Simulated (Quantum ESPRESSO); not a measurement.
## SnS: dielectric tensor and Born charges under several settings

```xyz
2
Lattice="0.0000 2.9000 2.9000 2.9000 0.0000 2.9000 2.9000 2.9000 0.0000" Properties=species:S:1:pos:R:3 pbc="T T T"
Sn    2.9000    2.9000    2.9000
S     0.0000    0.0000    0.0000
```

Measurements of this composition are mostly on another form, of space group No. 62.

All runs used Quantum ESPRESSO 7.5; k mesh 6 × 6 × 6, shifted; given cell; no spin polarisation; cutoff 925 eV; occupations smeared at first, fixed for the response.

| level | potentials | pressure (GPa) | sum of the Born charges (e) |
| --- | --- | --- | --- |
| LDA | GBRV 1.5 LDA | -3.3 | 0.05 |
| PBEsol | GBRV 1.5 PBEsol | -1.8 | 0.06 |
| WC | GBRV 1.5 PBE | ? | ? |
| BLYP | GBRV 1.5 PBE | 5.6 | 0.06 |
| AM05 | GBRV 1.5 PBE | -1.3 | 0.06 |

Q: What stands in the row left open?

A: Pressure -1.6 GPa; sum of the Born charges 0.06 e.

Caveats: the potentials were made for another functional, which shifts forces and pressure (some runs); the cell is more than 3 GPa from zero pressure, which shifts response properties (some runs).

For the row left open. Caveat: the mesh is thin for the dielectric tensor, Born charges and intensities, which usually come out too large; the potentials were made for another functional, which shifts forces and pressure; the Born charges break their sum rule by 0.06 e, a sign of too thin a mesh.

Run times: 5 timed runs behind this (inputs of 2 atoms) took 5.8 to 6.2 min of wall time each (median 6.1 min), on one thread of Arm Neoverse V2. The hosts were shared, so the times are rough.
